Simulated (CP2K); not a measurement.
# BiTeBr (P3m1) in CP2K: further runs, part 2 of 3

CP2K 2026.2. Earlier steps stand in the parts before.

**3. Band structure, LDA**

bitebr_bands.inp reads:

```
&GLOBAL
  PROJECT bitebr_bands
  RUN_TYPE ENERGY_FORCE
  PRINT_LEVEL LOW
&END GLOBAL
&FORCE_EVAL
  METHOD QS
  STRESS_TENSOR ANALYTICAL
  &DFT
    BASIS_SET_FILE_NAME BASIS_MOLOPT_UZH
    POTENTIAL_FILE_NAME GTH_POTENTIALS
    &MGRID
      CUTOFF 450
      REL_CUTOFF 60
      NGRIDS 4
    &END MGRID
    &QS
      METHOD GPW
      EPS_DEFAULT 1.0E-9
    &END QS
    &KPOINTS
      SCHEME MONKHORST-PACK 7 7 4
      GAMMA_CENTERED T
      SYMMETRY T
      SYMMETRY_BACKEND SPGLIB
    &END KPOINTS
    &SCF
      SCF_GUESS ATOMIC
      EPS_SCF 1.0E-6
      MAX_SCF 100
      ADDED_MOS 12
      CHOLESKY OFF
      EPS_EIGVAL 1.0E-7
      &DIAGONALIZATION ON
        ALGORITHM STANDARD
      &END DIAGONALIZATION
      &MIXING ON
        METHOD BROYDEN_MIXING
        ALPHA 0.4
        BETA 1.5
        NBUFFER 8
      &END MIXING
      &SMEAR ON
        METHOD FERMI_DIRAC
        ELECTRONIC_TEMPERATURE [K] 580.226
      &END SMEAR
    &END SCF
    &XC
      &XC_FUNCTIONAL
        &LDA_X
        &END LDA_X
        &LDA_C_PW
        &END LDA_C_PW
      &END XC_FUNCTIONAL
    &END XC
    &PRINT
      &KPOINTS ON
      &END KPOINTS
      &MULLIKEN ON
      &END MULLIKEN
      &MO ON
        ENERGIES T
        OCCUPATION_NUMBERS T
        &EACH
          QS_SCF 0
        &END EACH
        ADD_LAST NUMERIC
      &END MO
      &BAND_STRUCTURE
        FILE_NAME bands.bs
        ADDED_MOS 6
        &KPOINT_SET
          UNITS B_VECTOR
          NPOINTS 10
          SPECIAL_POINT GAMMA 0.00000000 0.00000000 0.00000000
          SPECIAL_POINT M 0.50000000 0.00000000 0.00000000
          SPECIAL_POINT K 0.33333333 0.33333333 0.00000000
          SPECIAL_POINT GAMMA 0.00000000 0.00000000 0.00000000
          SPECIAL_POINT A 0.00000000 0.00000000 0.50000000
          SPECIAL_POINT L 0.50000000 0.00000000 0.50000000
          SPECIAL_POINT H 0.33333333 0.33333333 0.50000000
          SPECIAL_POINT A 0.00000000 0.00000000 0.50000000
        &END KPOINT_SET
        &KPOINT_SET
          UNITS B_VECTOR
          NPOINTS 10
          SPECIAL_POINT L 0.50000000 0.00000000 0.50000000
          SPECIAL_POINT M 0.50000000 0.00000000 0.00000000
        &END KPOINT_SET
        &KPOINT_SET
          UNITS B_VECTOR
          NPOINTS 10
          SPECIAL_POINT K 0.33333333 0.33333333 0.00000000
          SPECIAL_POINT H 0.33333333 0.33333333 0.50000000
        &END KPOINT_SET
      &END BAND_STRUCTURE
    &END PRINT
  &END DFT
  &SUBSYS
    &CELL
      ABC 4.3096251506 4.3096251506 6.8077732200
      ALPHA_BETA_GAMMA 90.0000000000 90.0000000000 120.0000000001
      PERIODIC XYZ
    &END CELL
    &COORD
      SCALED
      Bi  0.0000000000 0.0000000000 0.0061479500
      Te  0.3333333333 0.6666666667 0.2609319900
      Br  0.6666666667 0.3333333333 0.7329200600
    &END COORD
    &KIND Bi
      BASIS_SET TZVP-MOLOPT-PBE-GTH-q5
      POTENTIAL GTH-PADE-q5
    &END KIND
    &KIND Te
      BASIS_SET TZVP-MOLOPT-PBE-GTH-q6
      POTENTIAL GTH-PADE-q6
    &END KIND
    &KIND Br
      BASIS_SET TZVP-MOLOPT-PBE-GTH-q7
      POTENTIAL GTH-PADE-q7
    &END KIND
    &PRINT
      &ATOMIC_COORDINATES ON
      &END ATOMIC_COORDINATES
      &CELL ON
      &END CELL
    &END PRINT
  &END SUBSYS
  &PRINT
    &FORCES ON
    &END FORCES
    &STRESS_TENSOR ON
    &END STRESS_TENSOR
  &END PRINT
&END FORCE_EVAL
```

Potentials or basis: GTH_POTENTIALS Bi GTH-PADE-q5, Te GTH-PADE-q6, Br GTH-PADE-q7; TZVP-MOLOPT-PBE-GTH basis.

Started as:

```sh
OMP_NUM_THREADS=1 cp2k.psmp -i bitebr_bands.inp -o bitebr_bands.out
```

bitebr_bands.out:

```text

 CP2K| version string:                                       CP2K version 2026.2
 CP2K| Input file name                                          bitebr_bands.inp

 GLOBAL| Force Environment number                                              1
 GLOBAL| Basis set file name                                    BASIS_MOLOPT_UZH
 GLOBAL| Potential file name                                      GTH_POTENTIALS
 GLOBAL| MM Potential file name                                     MM_POTENTIAL
 GLOBAL| Coordinate file name                                      __STD_INPUT__
 GLOBAL| Method name                                                        CP2K
 GLOBAL| Project name                                               bitebr_bands
 GLOBAL| Run type                                                   ENERGY_FORCE
 GLOBAL| FFT library                                                       FFTW3
 GLOBAL| Diagonalization library                                       ScaLAPACK
 GLOBAL| Cholesky decomposition library                                ScaLAPACK
 GLOBAL| DGEMM library                                                      BLAS
 GLOBAL| Direct generalized diagonalization requested                          F
 GLOBAL| Matrix multiplication library                                 ScaLAPACK
 GLOBAL| Global print level                                                  LOW
 GLOBAL| Total number of message passing processes                             1
 GLOBAL| Number of threads for this process                                    1
 GLOBAL| CPU model name                                                  UNKNOWN

 CELL| Volume [angstrom^3]:                                           109.500148
 CELL| Vector a [angstrom]:       4.310     0.000     0.000   |a| =     4.309625
[... 560 lines left out ...]
 KPOINTS| Special point     1       GAMMA     0.000000     0.000000     0.000000
 KPOINTS| Special point     2           M     0.500000     0.000000     0.000000
 KPOINTS| Special point     3           K     0.333333     0.333333     0.000000
 KPOINTS| Special point     4       GAMMA     0.000000     0.000000     0.000000
 KPOINTS| Special point     5           A     0.000000     0.000000     0.500000
 KPOINTS| Special point     6           L     0.500000     0.000000     0.500000
 KPOINTS| Special point     7           H     0.333333     0.333333     0.500000
 KPOINTS| Special point     8           A     0.000000     0.000000     0.500000
 KPOINTS| Number of k-points in set    2                                      11
 KPOINTS| In units of b-vector [2pi/Bohr]
 KPOINTS| Special point     1           L     0.500000     0.000000     0.500000
 KPOINTS| Special point     2           M     0.500000     0.000000     0.000000
 KPOINTS| Number of k-points in set    3                                      11
 KPOINTS| In units of b-vector [2pi/Bohr]
 KPOINTS| Special point     1           K     0.333333     0.333333     0.000000
 KPOINTS| Special point     2           H     0.333333     0.333333     0.500000

 ENERGY| Total FORCE_EVAL ( QS ) energy [hartree]            -27.372933650137583

 FORCES| Atomic forces [hartree/bohr]
 FORCES|   Atom     x               y               z               |f|
 FORCES|      1  7.46783333E-10 -2.24465467E-09  4.42211415E-05   4.42211416E-05
 FORCES|      2 -2.85395067E-11  3.21988161E-09 -2.01790083E-03   2.01790083E-03
 FORCES|      3 -7.28891352E-10 -9.69035998E-10  1.97376884E-03   1.97376884E-03
 FORCES| Sum    -1.06475254E-11  6.19094932E-12  8.91521802E-08
 FORCES| Total atomic force                                       8.91521810E-08

 STRESS| Analytical stress tensor [bar]
 STRESS|                        x                   y                   z
 STRESS|      x       -1.95920891881E+04  -1.11656162852E-03   4.08739629961E-04
 STRESS|      y       -1.11656162852E-03  -1.95920820041E+04  -5.05621122588E-03
 STRESS|      z        4.08739629961E-04  -5.05621122588E-03  -2.06655871895E+04
 STRESS| 1/3 Trace                                            -1.99499194606E+04
 STRESS| Determinant                                          -7.93248188166E+12

 STRESS| Eigenvectors and eigenvalues of the analytical stress tensor [bar]
 STRESS|                        1                   2                   3
 STRESS| Eigenvalues  -2.06655871895E+04  -1.95920893576E+04  -1.95920818346E+04
 STRESS|      x          -0.000000380750      0.988667714775     -0.150120450846
 STRESS|      y           0.000004710001      0.150120450847      0.988667714763
 STRESS|      z           0.999999999989     -0.000000330632     -0.000004713785
```

Run time: 18 s. Hardware: 1 thread of Arm Neoverse V1, shared host; peak memory 0.36 GiB.

Results:

| Quantity | Value |
| --- | --- |
| Free energy | -744.8554 eV |
| Pressure | -2.0 GPa |
| Largest force | 0.104 eV/Å |
| Band gap on the k mesh | 1.16 eV, direct |
| Band gap along the path | 1.11 eV, indirect (least direct gap 1.16 eV) |
| Mulliken charges | Bi +0.47; Te -0.14; Br -0.33 e |

Forces on the atoms (eV/Å):
```
Bi   0.000  0.000  0.002
Te   0.000  0.000 -0.104
Br   0.000  0.000  0.101
```

Stress tensor (GPa, compression positive):
```
-1.96  0.00  0.00
 0.00 -1.96  0.00
 0.00  0.00 -2.07
```

Levels at the corners of the path, in eV from the valence-band top:
```csv
point,band 5,band 6,band 7,band 8,band 9,band 10,band 11,band 12,band 13,band 14
Γ,-1.71,-1.71,-0.77,-0.62,-0.62,1.59,2.36,2.36,6.68,8.73
M,-3.05,-2.71,-1.96,-0.96,-0.61,1.91,2.98,3.93,6.10,9.61
K,-3.18,-3.14,-2.05,-1.67,-1.07,3.25,3.88,3.92,8.08,8.34
Γ,-1.71,-1.71,-0.77,-0.62,-0.62,1.59,2.36,2.36,6.68,8.73
A,-1.73,-1.73,-0.53,-0.53,-0.05,1.11,2.16,2.16,7.48,8.75
L,-2.57,-2.56,-1.53,-1.26,-1.08,2.61,2.85,3.40,6.78,9.35
H,-3.56,-3.45,-1.22,-0.81,-0.48,2.20,3.05,3.43,8.62,9.00
A,-1.73,-1.73,-0.53,-0.53,-0.05,1.11,2.16,2.16,7.48,8.75
L,-2.57,-2.56,-1.53,-1.26,-1.08,2.61,2.85,3.40,6.78,9.35
M,-3.05,-2.71,-1.96,-0.96,-0.61,1.91,2.98,3.93,6.10,9.61
K,-3.18,-3.14,-2.05,-1.67,-1.07,3.25,3.88,3.92,8.08,8.34
H,-3.56,-3.45,-1.22,-0.81,-0.48,2.20,3.05,3.43,8.62,9.00
```

Caveat: Mulliken charges move with the basis; spin-orbit coupling is left out, which as a rule narrows the gap of such compounds by several tenths of an eV; the basis of atomic orbitals isn't converged, which shifts pressures, moduli and gaps.

**4. Band structure, PBEsol**

Edit bitebr_bands.inp of step 3 so:

```diff
@@ -10,3 +10,3 @@
     BASIS_SET_FILE_NAME BASIS_MOLOPT_UZH
-    POTENTIAL_FILE_NAME GTH_POTENTIALS
+    POTENTIAL_FILE_NAME POTENTIAL_UZH
     &MGRID
@@ -14,3 +14,3 @@
       REL_CUTOFF 60
-      NGRIDS 4
+      NGRIDS 5
     &END MGRID
@@ -44,3 +44,3 @@
         METHOD FERMI_DIRAC
-        ELECTRONIC_TEMPERATURE [K] 580.226
+        ELECTRONIC_TEMPERATURE 300.56
       &END SMEAR
@@ -49,6 +49,6 @@
       &XC_FUNCTIONAL
-        &LDA_X
-        &END LDA_X
-        &LDA_C_PW
-        &END LDA_C_PW
+        &GGA_X_PBE_SOL
+        &END GGA_X_PBE_SOL
+        &GGA_C_PBE_SOL
+        &END GGA_C_PBE_SOL
       &END XC_FUNCTIONAL
@@ -73,3 +73,3 @@
           UNITS B_VECTOR
-          NPOINTS 10
+          NPOINTS 8
           SPECIAL_POINT GAMMA 0.00000000 0.00000000 0.00000000
@@ -85,3 +85,3 @@
           UNITS B_VECTOR
-          NPOINTS 10
+          NPOINTS 8
           SPECIAL_POINT L 0.50000000 0.00000000 0.50000000
@@ -91,3 +91,3 @@
           UNITS B_VECTOR
-          NPOINTS 10
+          NPOINTS 8
           SPECIAL_POINT K 0.33333333 0.33333333 0.00000000
@@ -100,4 +100,5 @@
     &CELL
-      ABC 4.3096251506 4.3096251506 6.8077732200
-      ALPHA_BETA_GAMMA 90.0000000000 90.0000000000 120.0000000001
+      A 4.3096251506 0.0000000000 0.0000000000
+      B -2.1548125753 3.7322448612 0.0000000000
+      C 0.0000000000 0.0000000000 6.8077732200
       PERIODIC XYZ
@@ -105,6 +106,5 @@
     &COORD
-      SCALED
-      Bi  0.0000000000 0.0000000000 0.0061479500
-      Te  0.3333333333 0.6666666667 0.2609319900
-      Br  0.6666666667 0.3333333333 0.7329200600
+      Bi  0.0000000000 0.0000000000 0.0418538494
+      Te  -0.0000000002 2.4881632409 1.7763658138
+      Br  2.1548125755 1.2440816203 4.9895535569
     &END COORD
@@ -112,3 +112,3 @@
       BASIS_SET TZVP-MOLOPT-PBE-GTH-q5
-      POTENTIAL GTH-PADE-q5
+      POTENTIAL GTH-PBE-q5
     &END KIND
@@ -116,3 +116,3 @@
       BASIS_SET TZVP-MOLOPT-PBE-GTH-q6
-      POTENTIAL GTH-PADE-q6
+      POTENTIAL GTH-PBE-q6
     &END KIND
@@ -120,3 +120,3 @@
       BASIS_SET TZVP-MOLOPT-PBE-GTH-q7
-      POTENTIAL GTH-PADE-q7
+      POTENTIAL GTH-PBE-q7
     &END KIND
```

Potentials or basis: POTENTIAL_UZH Bi GTH-PBE-q5, Te GTH-PBE-q6, Br GTH-PBE-q7; TZVP-MOLOPT-PBE-GTH basis.

Started as:

```sh
OMP_NUM_THREADS=1 cp2k.psmp -i bitebr_bands.inp -o bitebr_bands.out
```

bitebr_bands.out:

```text

 CP2K| version string:                                       CP2K version 2026.2
 CP2K| Input file name                                          bitebr_bands.inp

 GLOBAL| Force Environment number                                              1
 GLOBAL| Basis set file name                                    BASIS_MOLOPT_UZH
 GLOBAL| Potential file name                                       POTENTIAL_UZH
 GLOBAL| MM Potential file name                                     MM_POTENTIAL
 GLOBAL| Coordinate file name                                      __STD_INPUT__
 GLOBAL| Method name                                                        CP2K
 GLOBAL| Project name                                               bitebr_bands
 GLOBAL| Run type                                                   ENERGY_FORCE
 GLOBAL| FFT library                                                       FFTW3
 GLOBAL| Diagonalization library                                       ScaLAPACK
 GLOBAL| Cholesky decomposition library                                ScaLAPACK
 GLOBAL| DGEMM library                                                      BLAS
 GLOBAL| Direct generalized diagonalization requested                          F
 GLOBAL| Matrix multiplication library                                 ScaLAPACK
 GLOBAL| Global print level                                                  LOW
 GLOBAL| Total number of message passing processes                             1
 GLOBAL| Number of threads for this process                                    1
 GLOBAL| CPU model name                                                  UNKNOWN

 CELL| Volume [angstrom^3]:                                           109.500148
 CELL| Vector a [angstrom]:       4.310     0.000     0.000   |a| =     4.309625
[... 576 lines left out ...]
 KPOINTS| Special point     2           M     0.500000     0.000000     0.000000
 KPOINTS| Special point     3           K     0.333333     0.333333     0.000000
 KPOINTS| Special point     4       GAMMA     0.000000     0.000000     0.000000
 KPOINTS| Special point     5           A     0.000000     0.000000     0.500000
 KPOINTS| Special point     6           L     0.500000     0.000000     0.500000
 KPOINTS| Special point     7           H     0.333333     0.333333     0.500000
 KPOINTS| Special point     8           A     0.000000     0.000000     0.500000
 KPOINTS| Number of k-points in set    2                                       9
 KPOINTS| In units of b-vector [2pi/Bohr]
 KPOINTS| Special point     1           L     0.500000     0.000000     0.500000
 KPOINTS| Special point     2           M     0.500000     0.000000     0.000000
 KPOINTS| Number of k-points in set    3                                       9
 KPOINTS| In units of b-vector [2pi/Bohr]
 KPOINTS| Special point     1           K     0.333333     0.333333     0.000000
 KPOINTS| Special point     2           H     0.333333     0.333333     0.500000

 ENERGY| Total FORCE_EVAL ( QS ) energy [hartree]            -27.055458945769821

 FORCES| Atomic forces [hartree/bohr]
 FORCES|   Atom     x               y               z               |f|
 FORCES|      1  1.49806269E-09 -9.86583185E-08 -5.25501497E-03   5.25501497E-03
 FORCES|      2 -5.35231832E-10  1.02972693E-07  6.90075825E-03   6.90075825E-03
 FORCES|      3 -1.21880626E-09 -4.16783342E-09 -1.64555429E-03   1.64555429E-03
 FORCES| Sum    -2.55975400E-10  1.46540831E-10  1.88993849E-07
 FORCES| Total atomic force                                       1.88994079E-07

 STRESS| Analytical stress tensor [bar]
 STRESS|                        x                   y                   z
 STRESS|      x        2.53830111760E+03   5.38220985986E-04   9.46667080908E-04
 STRESS|      y        5.38220985986E-04   2.53851386469E+03  -3.62161958267E-01
 STRESS|      z        9.46667080908E-04  -3.62161958267E-01   3.07395366627E+03
 STRESS| 1/3 Trace                                             2.71692288286E+03
 STRESS| Determinant                                           1.98070587854E+10

 STRESS| Eigenvectors and eigenvalues of the analytical stress tensor [bar]
 STRESS|                        1                   2                   3
 STRESS| Eigenvalues   2.53830111624E+03   2.53851362110E+03   3.07395391124E+03
 STRESS|      x           0.999996784935      0.002535767433      0.000001766635
 STRESS|      y          -0.002535765658      0.999996556194     -0.000676381748
 STRESS|      z          -0.000003481775      0.000676375093      0.999999771252
```

It took 20 s on 1 thread of Arm Neoverse V1, shared host; peak memory 0.37 GiB.

Results:

| Property | Result |
| --- | --- |
| Free energy | -736.2165 eV |
| Pressure | 0.3 GPa |
| Largest force | 0.355 eV/Å |
| Band gap on the k mesh | 1.21 eV, direct |
| Band gap along the path | 1.15 eV, indirect (least direct gap 1.21 eV) |
| Mulliken charges | Bi +0.46; Te -0.13; Br -0.33 e |

Forces in eV/Å, atoms in the order of the input:
```
Bi   0.000  0.000 -0.270
Te   0.000  0.000  0.355
Br   0.000  0.000 -0.085
```

Levels at the corners of the path, in eV from the valence-band top:
```tsv
point	band 7	band 8	band 9	band 10	band 11	band 12
Γ	-0.77	-0.65	-0.65	1.57	2.44	2.44
M	-2.03	-1.05	-0.66	1.93	3.08	4.04
K	-2.16	-1.74	-1.08	3.33	4.02	4.02
Γ	-0.77	-0.65	-0.65	1.57	2.44	2.44
A	-0.57	-0.57	-0.05	1.15	2.25	2.25
L	-1.56	-1.35	-1.16	2.58	2.93	3.52
H	-1.34	-0.89	-0.48	2.24	3.12	3.59
A	-0.57	-0.57	-0.05	1.15	2.25	2.25
L	-1.56	-1.35	-1.16	2.58	2.93	3.52
M	-2.03	-1.05	-0.66	1.93	3.08	4.04
K	-2.16	-1.74	-1.08	3.33	4.02	4.02
H	-1.34	-0.89	-0.48	2.24	3.12	3.59
```

Caveat: Mulliken charges move with the basis; the potentials were made for another functional, which shifts forces and pressure; spin-orbit coupling is left out, which as a rule narrows the gap of such compounds by several tenths of an eV; this functional lacks dispersion, which binds the layers, so the pressure and a relaxed spacing across them are unreliable; the basis of atomic orbitals isn't converged, which shifts pressures, moduli and gaps.

[end of part 2 of 3]
